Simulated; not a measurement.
CuO:

```xyz
8
Lattice="-2.3418 1.7113 0.0000 0.8500 0.0000 -5.0579 -2.3418 -5.1339 0.0000" Properties=species:S:1:pos:R:3 pbc="T T T"
Cu   -1.1500   -0.8247   -0.0030
Cu   -3.4919   -2.5360   -0.0030
Cu   -3.0669   -0.8247   -2.5320
Cu   -3.0669   -4.2473   -2.5320
O    -1.6834   -0.2483   -3.7964
O    -1.6834   -3.6709   -3.7964
O    -2.1084    0.3103   -1.2675
O    -2.2756   -3.3602   -1.2432
```

Base run:

| Item | Value |
| --- | --- |
| Program | unnamed code |
| Functional | LDA |
| Potentials or basis | built-in PAW |
| Cutoff | 420 eV |
| Density cutoff | 1680 eV |
| k mesh | 9 × 5 × 5 |
| Occupations | fermi-dirac, width 0.05 eV |
| Spin | no spin polarisation |

Its results: band gap on the k mesh none (metal or under the smearing width); pressure -6.5 GPa; largest force 2.318 eV/Å.

**Question.** The run is repeated on the same cell with these changes: hubbard terms from none to Cu d U = 4.5 eV; hubbard projectors from none to ortho-atomic (the default). What comes out?

**Answer.** Band gap on the k mesh none (metal or under the smearing width); pressure -4.3 GPa; largest force 2.433 eV/Å.

Caveats: the run has no spin polarisation; the PAW data sets come from PBE, with cores solved anew for the run's functional, which leaves a small shift of forces and pressure; forces of over 1 eV/Å show positions far from the minimum, so gaps and moduli don't describe the material at rest; semilocal functionals often make such compounds metallic where correlation or magnetic order opens a gap, which also shifts bond lengths (some runs); U without spin polarisation on a metal has little footing (some runs).

Not every run made on this cell is shown here.

Wall-clock times with 8 atoms in the input: LDA band structure, 32 s on 4 threads of Arm Neoverse V2; LDA+U band structure, 48 s on 4 threads of Arm Neoverse V1. Launch command: `dft run input.yaml --threads 4 --pin off --max-ram 11264MiB --backend cpu --events-out ev --progress --plain --runs-dir out`. This isn't a like-for-like benchmark. The hosts were shared, so the times are rough. The program was a development build.
